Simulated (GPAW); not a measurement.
# MnIr (P4/mmm) in GPAW: convergence with k mesh

Aim: find how far k mesh must go before the results for MnIr settle, at PBEsol. This setting moves, with any that are tied to it; all else stays.

All numbers are computed with GPAW 26.7.0; they aren't measurements. Logs are shortened: lines on timing, memory, paths and dates and some standing lists are left out, and cuts for length are marked. The log counts tension as positive stress, the text compression.

### Step 1. The crystal as given

The structure is tetragonal, space group P4/mmm (No. 123). The conventional cell has a = 2.726 Å, b = 2.726 Å, c = 3.643 Å, α = 90.00°, β = 90.00°, γ = 90.00°. Ir (site symmetry 4/mmm) is surrounded by 8 Mn at 2.65 Å and 4 Ir at 2.73 Å. Mn (site symmetry 4/mmm) is surrounded by 8 Ir at 2.65 Å and 4 Mn at 2.73 Å.

### Step 2. With k mesh 3 × 3 × 2

run.py

```python
import json
import numpy as np
from ase.dft.bandgap import bandgap
from ase.io import write
from ase.spacegroup import crystal
from ase.units import GPa
from gpaw import GPAW, PW, setup_paths

setup_paths.insert(0, '.')

# Ir 1a
# Mn 1d
atoms = crystal(['Ir', 'Mn'],
                basis=[[0.0, 0.0, 0.0],
                       [0.5, 0.5, 0.5]],
                spacegroup=123, setting=1,  # P4/mmm
                cellpar=[2.72589664, 2.72589664, 3.643, 90.0, 90.0, 90.0],
                primitive_cell=True)
atoms.set_initial_magnetic_moments([0.6, -4.0])

calc = GPAW(mode=PW(450),
            xc='PBEsol',
            kpts={'size': (3, 3, 2), 'gamma': True},
            occupations={'name': 'fermi-dirac', 'width': 0.05},
            nbands=28,
            convergence={'density': 1e-05, 'energy': 1e-05},
            maxiter=150,
            txt='gpaw.txt')
atoms.calc = calc
energy = atoms.get_potential_energy()
forces = atoms.get_forces()
stress = atoms.get_stress()
calc.write('gs.gpw')
write('result.traj', atoms)
print(f'Energy: {energy:.6f} eV')
print('Forces (eV/A):')
print(forces.round(4))
print('Stress (GPa):', (stress / GPa).round(3))
print('Moments:', calc.get_magnetic_moments().round(3))
print('Fermi level:', round(calc.get_fermi_level(), 4), 'eV')
print(f'Gap: {bandgap(calc)[0]:.4f} eV, direct: {bandgap(calc, direct=True)[0]:.4f} eV')

size = (6, 6, 4)
dense = calc.fixed_density(kpts={'size': size, 'gamma': True}, update_fermi_level=True,
                           convergence={'bands': 'CBM+2.0', 'eigenstates': 1e-7}, txt='dense.txt')
ef = dense.get_fermi_level()
index = np.round(dense.get_bz_k_points() * size).astype(int) % size
recip = 2 * np.pi * atoms.cell.reciprocal()
sheets = []
for s, e_kn in enumerate(dense.eigenvalues()):
    for n in range(e_kn.shape[1] - 2):
        if e_kn[:, n].min() < ef < e_kn[:, n].max():
            e = np.empty(size)
            e[tuple(index.T)] = e_kn[dense.get_bz_to_ibz_map(), n] - ef
            de = np.array([(np.roll(e, -1, c) - np.roll(e, 1, c)) * size[c] / 2 for c in range(3)])
            v = np.linalg.norm(np.einsum('vc,cxyz->vxyz', np.linalg.inv(recip), de), axis=0)
            w = np.exp(-(e / 0.1)**2) / (0.1 * np.pi**0.5)
            sheets.append({'spin': s, 'band': n, 'filled': (e < 0).mean(), 'dos': w.mean(), 'bottom': e.min(), 'top': e.max(),
                           'velocity': (w * v).sum() / w.sum() * 1.519267e5, 'slice': e[:, :, 0].round(3).tolist()})
            print(f'spin {s} band {n}: filled share {sheets[-1]["filled"]:.3f}, from {e.min():.3f} to {e.max():.3f} eV,',
                  f'{w.mean():.3f} states/eV, mean velocity {sheets[-1]["velocity"]:.3e} m/s')
print('Fermi level on the dense mesh:', round(ef, 4), 'eV,', len(sheets), 'sheets')
json.dump({'ef': ef, 'sheets': sheets}, open('fermi.json', 'w'))
```

Potentials or basis: PAW data sets generated in the run's folder for this functional, pw.

On the command line:

```bash
> gpaw-setup -f PBEsol Ir Mn
> OMP_NUM_THREADS=1 python run.py
```

gpaw.txt:

```text
__  _  _
 | _ |_)|_||  |
 |__||  | ||/\| - 26.7.0

Input parameters:
  mode=PW(ecut=450.00000000000006),
  convergence={'density': 1e-05, 'energy': 1e-05},
  kpts=MonkhorstPack(size=(3, 3, 2), gamma=True),
  maxiter=150,
  nbands=28,
  occupations=Occupations(name='fermi-dirac', width=0.05),
  xc=XC(name='PBEsol')

Diagonalizing LCAO Hamiltonian
Converting LCAO to pw mode
   .------.
  /|      |
 * |      |
 | | Mn   |
 | .------.
 |/      /
 Ir-----*

Atoms  # Å, Bohr magnetons
|   | symbol |        x |        y |        z |    initial magnetic moments |
|---|--------|----------|----------|----------|-----------------------------|
| 0 |     Ir | 0.000000 | 0.000000 | 0.000000 | ( 0.0000,  0.0000,  0.6000) |
| 1 |     Mn | 1.362948 | 1.362948 | 1.821500 | ( 0.0000,  0.0000, -4.0000) |

Unit cell  # Å
| periodic |        x |        y |        z |  lengths |    angles |
|----------|----------|----------|----------|----------|-----------|
|      yes | 2.725897 | 0.000000 | 0.000000 | 2.725897 | 90.000000 |
|      yes | 0.000000 | 2.725897 | 0.000000 | 2.725897 | 90.000000 |
|      yes | 0.000000 | 0.000000 | 3.643000 | 3.643000 | 90.000000 |

Number of symmetries: 16
Symmetry operations  # r_c * U_cc + t_c -> r_c
|    | kind |            matrix            |
|----|------|------------------------------|
|  0 |  E   |  1, 0, 0,  0, 1, 0,  0, 0, 1 |
|  1 |  σ   |  1, 0, 0,  0, 1, 0,  0, 0,-1 |
|  2 |  σ   |  1, 0, 0,  0,-1, 0,  0, 0, 1 |
|  3 |  C2  |  1, 0, 0,  0,-1, 0,  0, 0,-1 |
|  4 |  σ   |  0, 1, 0,  1, 0, 0,  0, 0, 1 |
|  5 |  C2  |  0, 1, 0,  1, 0, 0,  0, 0,-1 |
|  6 |  C4  |  0, 1, 0, -1, 0, 0,  0, 0, 1 |
|  7 |  S4  |  0, 1, 0, -1, 0, 0,  0, 0,-1 |
[... 143 lines left out ...]
|iter:   6| |  -20.537884 | -3.17 | -1.66 |  -1.9050|
|iter:   7| |  -20.560453 | -3.55 | -1.92 |  -1.5342|
|iter:   8| |  -20.570421 | -3.66 | -2.05 |  -1.4957|
|iter:   9| |  -20.571752 | -4.40 | -2.45 |  -1.5793|
|iter:  10| |  -20.571320 | -5.18 | -2.77 |  -1.5459|
|iter:  11| |  -20.571482 | -6.44 | -3.19 |  -1.5612|
|iter:  12| |  -20.571473c| -7.18 | -3.70 |  -1.5608|
|iter:  13| |  -20.571458c| -7.60c| -4.07 |  -1.5597|
|iter:  14| |  -20.571458c| -8.06c| -4.74 |  -1.5594|
|iter:  15| |  -20.571458c| -8.76c| -5.42c|  -1.5594|

Converged in 15 steps
Energy contributions relative to reference atoms: (reference = -515831.194500)

Energy contributions:
  Kinetic:          -3.851626
  Coulomb:           1.924827
  Zero:             -0.022466
  External:          0.000000
  Xc:              -18.614115
  Entropy:          -0.016154
  Spinorbit:         0.000000
  ----------------------------
  Free energy:     -20.579535
  Extrapolated:    -20.571458

dipole moment: (-9.960905, -9.960905, -13.312161)  # |e|*Ang

Total magnetic moment: (0.000000, 0.000000, -1.559381)

Local magnetic moments
|        x |        y |         z |
|----------|----------|-----------|
| 0.000000 | 0.000000 |  0.389304 |  # Ir   0
| 0.000000 | 0.000000 | -1.918550 |  # Mn   1

Fermi level: 11.409
Eigenvalues  # (at kpt = [0.000, 0.000, 0.000])
| band index |      eig [eV] | occ [0-1] |      eig [eV] | occ [0-1] |
|------------|---------------|-----------|---------------|-----------|
|          0 |       -66.559 |     1.000 |       -68.700 |     1.000 |
|        ... |               |           |               |           |
|          7 |         2.178 |     1.000 |         2.090 |     1.000 |
|          8 |         5.708 |     1.000 |         5.482 |     1.000 |
|          9 |         5.791 |     1.000 |         5.767 |     1.000 |
|         10 |         9.325 |     1.000 |         8.834 |     1.000 |
|         11 |         9.325 |     1.000 |         8.834 |     1.000 |
|         12 |        10.916 |     1.000 |         9.508 |     1.000 |
|         13 |        11.241 |     0.966 |        10.445 |     1.000 |
|         14 |        12.353 |     0.000 |        10.872 |     1.000 |
|         15 |        13.472 |     0.000 |        12.375 |     0.000 |
|         16 |        13.594 |     0.000 |        12.618 |     0.000 |
|         17 |        13.594 |     0.000 |        12.618 |     0.000 |
|         18 |        14.707 |     0.000 |        14.543 |     0.000 |
|         19 |        23.623 |     0.000 |        23.396 |     0.000 |
|         20 |        23.623 |     0.000 |        23.416 |     0.000 |
|         21 |        23.868 |     0.000 |        23.416 |     0.000 |
|        ... |               |           |               |           |
|         27 |        34.894 |     0.000 |        34.820 |     0.000 |

No gap
No difference between direct/indirect transitions

Forces  # eV/Ang
|       x |       y |       z |
|---------|---------|---------|
| 0.00000 | 0.00000 | 0.00000 |  # Ir   0
| 0.00000 | 0.00000 | 0.00000 |  # Mn   1

Stress tensor  # eV/Ang^3
|        x |        y |        z |
|----------|----------|----------|
| 0.083849 | 0.000000 | 0.000000 |
| 0.000000 | 0.083849 | 0.000000 |
| 0.000000 | 0.000000 | 0.117459 |

# Writing to gs.gpw (mode='')
```

stdout:

```text
Energy: -20.571458 eV
Forces (eV/A):
[[0. 0. 0.]
 [0. 0. 0.]]
Stress (GPa): [13.434 13.434 18.819  0.     0.     0.   ]
Moments: [ 0.389 -1.919]
Fermi level: 11.4091 eV
Gap: 0.0000 eV, direct: 0.0000 eV
spin 0 band 11: filled share 0.993, from -2.965 to 1.848 eV, 0.000 states/eV, mean velocity 5.944e+05 m/s
spin 0 band 12: filled share 0.965, from -2.083 to 1.865 eV, 0.006 states/eV, mean velocity 6.682e+05 m/s
spin 0 band 13: filled share 0.729, from -1.452 to 1.925 eV, 0.335 states/eV, mean velocity 2.528e+05 m/s
spin 0 band 14: filled share 0.333, from -0.762 to 2.078 eV, 0.979 states/eV, mean velocity 2.552e+05 m/s
spin 1 band 11: filled share 0.993, from -3.562 to 0.006 eV, 0.039 states/eV, mean velocity 2.762e-56 m/s
spin 1 band 12: filled share 0.993, from -2.972 to 0.211 eV, 0.000 states/eV, mean velocity 7.148e-41 m/s
spin 1 band 13: filled share 0.993, from -2.303 to 0.992 eV, 0.028 states/eV, mean velocity 3.381e+05 m/s
spin 1 band 14: filled share 0.951, from -1.888 to 1.154 eV, 0.035 states/eV, mean velocity 3.006e+05 m/s
spin 1 band 15: filled share 0.688, from -1.136 to 1.154 eV, 0.577 states/eV, mean velocity 1.130e+05 m/s
spin 1 band 16: filled share 0.326, from -1.136 to 2.077 eV, 0.833 states/eV, mean velocity 2.701e+05 m/s
spin 1 band 17: filled share 0.007, from -0.589 to 7.873 eV, 0.062 states/eV, mean velocity 2.674e+05 m/s
Fermi level on the dense mesh: 11.4523 eV, 11 sheets
```

dense.txt:

```text
Diagonalizing LCAO Hamiltonian
Converting LCAO to pw mode
convergence criteria:
- Maximum integral of absolute [eigenst]ate change: 1e-07 eV^2 / valence electron
maximum number of iterations: 150

SCF iterations
|iter     | |      energy | eigst |  dens |  magmom |
|---------|-|-------------|-------|-------|---------|
|iter:   1| |             | -0.00 |       |  -1.5594|
|iter:   2| |             | -2.73 |       |  -1.5594|
|iter:   3| |             | -3.88 |       |  -1.5594|
|iter:   4| |             | -5.56 |       |  -1.5594|
|iter:   5| |             | -6.75 |       |  -1.5594|
|iter:   6| |             | -7.66c|       |  -1.5594|
SCF steps: 6
  __  _  _
 | _ |_)|_||  |
 |__||  | ||/\| - 26.7.0

Input parameters:
  mode=PW(ecut=450.00000000000006),
  convergence={'bands': 'CBM+2.0', 'eigenstates': 1e-07},
  gpts=array([14, 14, 18]),
  kpts=MonkhorstPack(size=(6, 6, 4), gamma=True),
  maxiter=150,
  nbands=28,
  occupations=Occupations(name='fermi-dirac', width=0.05),
  xc=XC(name='PBEsol')
```

Run time: 20 s. Hardware: 1 thread of Arm Neoverse V2, shared host; peak memory 0.17 GiB.

Results:

```
Free energy            : -20.5795 eV
Pressure               : -15.2 GPa
Band gap on the k mesh : none (metal or under the smearing width)
Net moment             : -1.56 μB per cell
Site moments           : Ir +0.39; Mn -1.92 μB
```

### Step 3. With k mesh 4 × 4 × 3

Changes to run.py since step 2:

```diff
@@ -22,3 +22,3 @@
             xc='PBEsol',
-            kpts={'size': (3, 3, 2), 'gamma': True},
+            kpts={'size': (4, 4, 3), 'gamma': True},
             occupations={'name': 'fermi-dirac', 'width': 0.05},
@@ -42,3 +42,3 @@
 
-size = (6, 6, 4)
+size = (6, 6, 6)
 dense = calc.fixed_density(kpts={'size': size, 'gamma': True}, update_fermi_level=True,
```

Potentials or basis: PAW data sets generated in the run's folder for this functional, pw.

On the command line:

```bash
> gpaw-setup -f PBEsol Ir Mn
> OMP_NUM_THREADS=1 python run.py
```

Run time: 1.9 min. Hardware: 1 thread of Arm Neoverse V2, shared host; peak memory 0.14 GiB.

The run did not converge.

### Step 4. With k mesh 5 × 5 × 4

Changes to run.py since step 3:

```diff
@@ -22,3 +22,3 @@
             xc='PBEsol',
-            kpts={'size': (4, 4, 3), 'gamma': True},
+            kpts={'size': (5, 5, 4), 'gamma': True},
             occupations={'name': 'fermi-dirac', 'width': 0.05},
@@ -42,3 +42,3 @@
 
-size = (6, 6, 6)
+size = (8, 8, 6)
 dense = calc.fixed_density(kpts={'size': size, 'gamma': True}, update_fermi_level=True,
```

On the command line:

```bash
> gpaw-setup -f PBEsol Ir Mn
> OMP_NUM_THREADS=1 python run.py
```

It took 47 s on 1 thread of Arm Neoverse V2, shared host; peak memory 0.2 GiB.

Results (log left out):

```yaml
Free_energy: -20.8284 eV
Pressure: -22.3 GPa
Band_gap_on_the_k_mesh: none (metal or under the smearing width)
Net_moment: -1.26 μB per cell
Site_moments: Ir +0.17; Mn -1.39 μB
```

### Step 5. With k mesh 6 × 6 × 5

Changes to run.py since step 4:

```diff
@@ -22,3 +22,3 @@
             xc='PBEsol',
-            kpts={'size': (5, 5, 4), 'gamma': True},
+            kpts={'size': (6, 6, 5), 'gamma': True},
             occupations={'name': 'fermi-dirac', 'width': 0.05},
@@ -42,3 +42,3 @@
 
-size = (8, 8, 6)
+size = (10, 10, 8)
 dense = calc.fixed_density(kpts={'size': size, 'gamma': True}, update_fermi_level=True,
```

On the command line:

```bash
> gpaw-setup -f PBEsol Ir Mn
> OMP_NUM_THREADS=1 python run.py
```

Wall time 1.7 min (1 thread of Arm Neoverse V2, shared host); peak memory 0.24 GiB.

The run converged. Its results:

| Property | Result |
| --- | --- |
| Free energy | -20.8402 eV |
| Pressure | -18.9 GPa |
| Band gap on the k mesh | none (metal or under the smearing width) |
| Net moment | -1.75 μB per cell |
| Site moments | Ir +0.11; Mn -1.80 μB |

### Step 6. With k mesh 7 × 7 × 6

Changes to run.py since step 5:

```diff
@@ -22,3 +22,3 @@
             xc='PBEsol',
-            kpts={'size': (6, 6, 5), 'gamma': True},
+            kpts={'size': (7, 7, 6), 'gamma': True},
             occupations={'name': 'fermi-dirac', 'width': 0.05},
@@ -42,3 +42,3 @@
 
-size = (10, 10, 8)
+size = (12, 12, 10)
 dense = calc.fixed_density(kpts={'size': size, 'gamma': True}, update_fermi_level=True,
```

Potentials or basis: PAW data sets generated in the run's folder for this functional, pw.

On the command line:

```bash
> gpaw-setup -f PBEsol Ir Mn
> OMP_NUM_THREADS=1 python run.py
```

It took 1.7 min on 1 thread of Arm Neoverse V2, shared host; peak memory 0.29 GiB.

Results (log left out):

- Free energy: -20.8674 eV
- Pressure: -21.9 GPa
- Band gap on the k mesh: none (metal or under the smearing width)
- Net moment: -1.43 μB per cell
- Site moments: Ir +0.12; Mn -1.51 μB

### Step 7. With k mesh 9 × 9 × 7

Changes to run.py since step 6:

```diff
@@ -22,3 +22,3 @@
             xc='PBEsol',
-            kpts={'size': (7, 7, 6), 'gamma': True},
+            kpts={'size': (9, 9, 7), 'gamma': True},
             occupations={'name': 'fermi-dirac', 'width': 0.05},
@@ -42,3 +42,3 @@
 
-size = (12, 12, 10)
+size = (14, 14, 12)
 dense = calc.fixed_density(kpts={'size': size, 'gamma': True}, update_fermi_level=True,
```

On the command line:

```bash
> gpaw-setup -f PBEsol Ir Mn
> OMP_NUM_THREADS=1 python run.py
```

Wall time 7.1 min (1 thread of Arm Neoverse V2, shared host); peak memory 0.37 GiB.

The run converged. Its results:

```
Free energy            : -20.8540 eV
Pressure               : -20.6 GPa
Band gap on the k mesh : none (metal or under the smearing width)
Net moment             : -1.55 μB per cell
Site moments           : Ir +0.14; Mn -1.63 μB
```

### Step 8. With k mesh 11 × 11 × 8

Changes to run.py since step 7:

```diff
@@ -22,3 +22,3 @@
             xc='PBEsol',
-            kpts={'size': (9, 9, 7), 'gamma': True},
+            kpts={'size': (11, 11, 8), 'gamma': True},
             occupations={'name': 'fermi-dirac', 'width': 0.05},
@@ -42,3 +42,3 @@
 
-size = (14, 14, 12)
+size = (18, 18, 12)
 dense = calc.fixed_density(kpts={'size': size, 'gamma': True}, update_fermi_level=True,
```

On the command line:

```bash
> gpaw-setup -f PBEsol Ir Mn
> OMP_NUM_THREADS=1 python run.py
```

Run time: 3.7 min. Hardware: 1 thread of Arm Neoverse V2, shared host; peak memory 0.5 GiB.

Results (log left out):

```yaml
Free_energy: -20.8585 eV
Pressure: -20.9 GPa
Band_gap_on_the_k_mesh: none (metal or under the smearing width)
Net_moment: -1.48 μB per cell
Site_moments: Ir +0.15; Mn -1.58 μB
```

### Step 9. The series at a glance

| k mesh | energy less the tightest run, at zero smearing (meV/atom) | pressure (GPa) | largest site moment (μB) | SCF cycles | CPU time (s) | peak memory (GiB) |
| --- | --- | --- | --- | --- | --- | --- |
| 3 × 3 × 2 | 138.51 | -15.23 | 1.92 | 15 | 20 | 0.17 |
| 4 × 4 × 3 | not converged | - | - | - | - | - |
| 5 × 5 × 4 | 14.85 | -22.27 | 1.39 | 24 | 47 | 0.2 |
| 6 × 6 × 5 | 9.74 | -18.87 | 1.80 | 42 | 100 | 0.24 |
| 7 × 7 × 6 | -4.33 | -21.87 | 1.51 | 22 | 100 | 0.29 |
| 9 × 9 × 7 | 2.06 | -20.63 | 1.63 | 111 | 430 | 0.37 |
| 11 × 11 × 8 | 0.00 | -20.93 | 1.58 | 20 | 220 | 0.5 |

Not settled before the last step: the energy (to 1 meV/atom), the pressure (to 0.1 GPa), the largest site moment (to 0.02 μB). Meshes of other sizes hit other points, so gaps and Fermi surfaces needn't settle smoothly. The tightest run that finished is the yardstick and may itself not be fully converged.

Caveats: the cutoff is short for stress and forces, so pressures can be off by a GPa or more; so large a pressure means that the cell lies far from this level's equilibrium, or that cutoff or potentials fall short.
